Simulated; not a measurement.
**Hf2Cu under changes of volume**

One of the cells (18.640 Å³/atom); the others are scaled copies at fixed shape and fractional positions:

```
Hf Cu
1.0
    -1.58475    1.58475    5.56665
     1.58475   -1.58475    5.56665
     1.58475    1.58475   -5.56665
Hf Cu
2 1
Direct
  0.66000 0.66000 0.00000
  0.34000 0.34000 0.00000
  0.00000 0.00000 0.00000
```

* Program: an electronic-structure code
* Functional: PBE
* Potentials or basis: built-in PAW
* Cutoff: 420 eV (not typed: the program's choice for these potentials)
* k mesh: 12 × 12 × 12
* Occupations: fermi-dirac, width 0.05 eV
* Spin: no spin polarisation

```csv
volume (Å³/atom),energy over the lowest point (meV/atom),pressure (GPa),largest force (eV/Å)
17.522,47.03,11.1,0.960
17.895,25.07,7.8,0.871
18.268,?,?,?
18.640,2.19,2.2,0.703
19.013,0.00,-0.2,0.626
19.386,3.22,-2.4,0.552
19.759,11.34,-4.5,0.482
```

What does the run at 18.268 Å³/atom give?

Energy over the lowest point 10.34 meV/atom; pressure 4.9 GPa; largest force 0.785 eV/Å.

Worked out: A Birch-Murnaghan fit of order 3 (a polynomial in V^(-2/3)) to the other rows has its minimum at 18.97 Å³/atom with B0 = V·E''(V) = 119 GPa and B' = 3.9 at fixed shape and positions, which overstates the stiffness. It gives 10.34 meV/atom at 18.268 Å³/atom, against the run's 10.34, and -dE/dV = 4.9 GPa, against 4.9.

Energies are extrapolated to zero smearing.

Time and hardware: 7 timed runs behind this (PBE single point; inputs of 3 atoms) took 2.7 to 5 s of wall time each (median 3.4 s), on 2 threads of AMD EPYC 9R45 (Zen 5). Launch command: `dft run input.yaml --threads 2 --pin off --max-ram 5120MiB --backend cpu --events-out ev --progress --plain --runs-dir out`. The hosts were shared, and the program was a development build.
